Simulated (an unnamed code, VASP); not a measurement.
**One calculation of Li2S, two programs**

The input INCAR:

```
ALGO = Normal
EDIFF = 1E-6
ENCUT = 520
GGA = PS
ISIF = 2
ISMEAR = 0
LASPH = True
LCHARG = True
LELF = True
LREAL = False
LVHAR = True
LWAVE = False
NBANDS = 13
NELM = 100
PREC = Accurate
SIGMA = 0.05
```

File KPOINTS:

```
k-points
0
Gamma
  8 8 8
```

Contents of POSCAR:

```
Li2S
1.0
    0.0000000000      2.6150069735      3.3995090655
    2.6150069735      0.0000000000      3.3995090655
    2.6150069735      2.6150069735      0.0000000000
Li S
2 1
Direct
    0.2500000000      0.2500000000      0.2500000000
    0.7500000000      0.7500000000      0.7500000000
    0.0000000000      0.0000000000      0.0000000000
```

Input for the unnamed code:

```yaml
crystal:
  lattice:
    - [0.0, 2.6150069735, 3.3995090655]
    - [2.6150069735, 0.0, 3.3995090655]
    - [2.6150069735, 2.6150069735, 0.0]
  atoms:
    - { symbol: Li, position: [0.25, 0.25, 0.25] }
    - { symbol: Li, position: [0.75, 0.75, 0.75] }
    - { symbol: S, position: [0.0, 0.0, 0.0] }
basis:
  ecutwfc: 420
kpoints:
  mp_grid: { grid: [8, 8, 8] }
hamiltonian:
  xc: pbesol
scf:
  occupations: { method: gaussian, width: 0.05 }
output:
  forces: true
  stress: true
  eigenvalues: true
```

Alike in both runs: task single point; functional PBEsol; k mesh 8 × 8 × 8; occupations gaussian, width 0.05 eV; no spin polarisation.

|  | VASP | unnamed code |
| --- | --- | --- |
| version | VASP 6.6.1 | unnamed code |
| potentials or method | VASP PAW PBE potentials, release 64 (Li_sv, S) | scalar-relativistic, plane waves, PAW |
| plane-wave cutoff (eV) | 520 | 420 |
| valence electrons in the cell | 12 | 12 |

```csv
,VASP,unnamed code,unnamed code less VASP
gap on the k mesh at the Fermi level (eV),2.31,2.31,0.000
least direct gap on the mesh (eV),3.35,3.33,-0.015
```

 A k mesh can miss the band edges.
